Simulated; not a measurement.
Level of theory: DFT PBE, scalar-relativistic, plane waves, PAW, and for the lanthanide a 4f-in-core norm-conserving potential. All cells share a 690 eV cutoff and Γ-centred k meshes spaced about 0.3 Å⁻¹ or finer (0.25 for metals, 2π included). No spin polarisation.

A is a structure of SmAg on record, a cell as deposited in COD. B is the lowest cell that a search over 26 trial structures found without seeing A, relaxed at this level.

A.

```
Sm Ag
1.0
     3.67300    0.00000    0.00000
     0.00000    3.67300    0.00000
     0.00000    0.00000    3.67300
Sm Ag
1 1
Direct
  0.50000 0.50000 0.50000
  0.00000 0.00000 0.00000
```

B.

```
Sm Ag
1.0
     3.70158    0.00000    0.00000
     0.00000    3.70158    0.00000
     0.00000    0.00000    3.70158
Sm Ag
1 1
Cartesian
  0.0000 0.0000 0.0000
  1.8508 1.8508 1.8508
```

Question: Relax A in the same way. Is it the structure of B, and which is lower?

Answer: A relaxes into the same structure; its volume changes by 2.4 % to 25.36 Å³/atom. The two are level, and the search found it.

Some structure types and database cells were kept out of the candidates from the start, so a known form may be missing.

The lanthanide is trivalent by construction, without f bands, f moments or other valences.

Timing: 3 of the runs behind this (PBE cell relaxation; inputs of 2 atoms) took 22 to 33 s of wall time each, on one thread of Arm Neoverse V2. Launch command: `dft run input.yaml --threads 1 --pin off --max-ram 2816MiB --backend cpu --events-out ev --progress --plain --runs-dir out`. The hosts were shared, and the program was a development build.
